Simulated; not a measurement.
Pd: the effect of functional

The system is Pd.

```
CELL_PARAMETERS angstrom
2.74604 0.00000 0.00000
-1.37302 2.37814 0.00000
0.00000 0.00000 4.56633
ATOMIC_POSITIONS crystal
Pd 0.33333 0.66667 0.25000
Pd 0.66667 0.33333 0.75000
```

This isn't the form of Pd at room conditions, which is fcc.

The cell isn't the ideal one: volume scaled by 0.96.

Alike in all runs:

```yaml
Program: an electronic-structure code
Task: single point
Potentials_or_basis: all-electron LAPW, scalar-relativistic
Cutoff: 268 eV (chosen from the basis error)
Basis_error_allowed: 0.001 eV/atom
k_mesh: 11 × 11 × 6
Occupations: fermi-dirac, width 0.05 eV
Spin: no spin polarisation
```

```tsv
functional	pressure (GPa)
LDA	?
PBEsol	-3.8
r2SCAN	1.2
```

Question: What does the run with functional LDA give?

Answer: Pressure -9.5 GPa.

Wall times with 2 atoms in the input: LDA single point, 21 s; PBEsol single point, 22 s; r2SCAN single point, 23 s. They ran on one thread of Intel Xeon at 2.7 GHz. This isn't a like-for-like benchmark. The hosts were shared, and the program was a development build.
